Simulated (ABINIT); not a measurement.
## SnSeS: single point with PBEsol

SnSeS:

```
Sn Se S
1.0
     3.76020    0.00000    0.00000
    -1.88010    3.25643    0.00000
     0.00000    0.00000    6.36403
Sn Se S
1 1 1
Direct
  0.33333 0.66667 0.00765
  0.00000 0.00000 0.75771
  0.66667 0.33333 0.23464
```

The cell comes from a database or a generator and needn't be the stable form of this composition.

| Item | Value |
| --- | --- |
| Program | ABINIT 10.8.3 (patched build) |
| Task | single point |
| Functional | PBEsol |
| Potentials or basis | PseudoDojo NC SR PBEsol v0.4.1 standard |
| Cutoff | 1170 eV |
| k mesh | 8 × 8 × 4 |
| Occupations | fermi-dirac, width 0.05 eV |
| Spin | no spin polarisation |

```yaml
Pressure: -0.5 GPa
Largest_force: 0.081 eV/Å
Band_gap_on_the_k_mesh: 0.92 eV, indirect (least direct gap 1.30 eV)
Valence_electrons_inside_the_program's_atomic_spheres: Sn 10.48; Se 13.23; S 3.84
```

Forces in eV/Å, atoms in the order of the input:
```
Sn   0.000  0.000 -0.005
Se   0.000  0.000 -0.076
S    0.000  0.000  0.081
```

Stress tensor (GPa, compression positive):
```
-0.78  0.00  0.00
 0.00 -0.78  0.00
 0.00  0.00  0.04
```

Levels at points of the mesh, in eV from the valence-band top:
| k point | band 16 | band 17 | band 18 | band 19 | band 20 | band 21 |
| --- | --- | --- | --- | --- | --- | --- |
| (0.00, 0.00, 0.00) | -0.30 | -0.05 | -0.05 | 1.26 | 3.20 | 4.84 |
| (0.50, 0.00, 0.00) | -2.54 | -0.96 | -0.32 | 1.15 | 4.01 | 5.66 |
| (0.00, 0.00, 0.50) | -0.94 | 0.00 | 0.00 | 2.29 | 3.22 | 4.69 |
| (0.50, 0.00, 0.50) | -2.02 | -0.74 | -0.52 | 0.92 | 4.32 | 5.10 |

It took 3.5 min on 1 thread of Arm Neoverse V2 (shared host), peak memory 0.17 GiB.

Caveat: spin-orbit coupling is left out, which moves the levels of the heavy elements; this functional lacks dispersion, which binds the layers, so the pressure and a relaxed spacing across them are unreliable. A k mesh can miss the band edges.
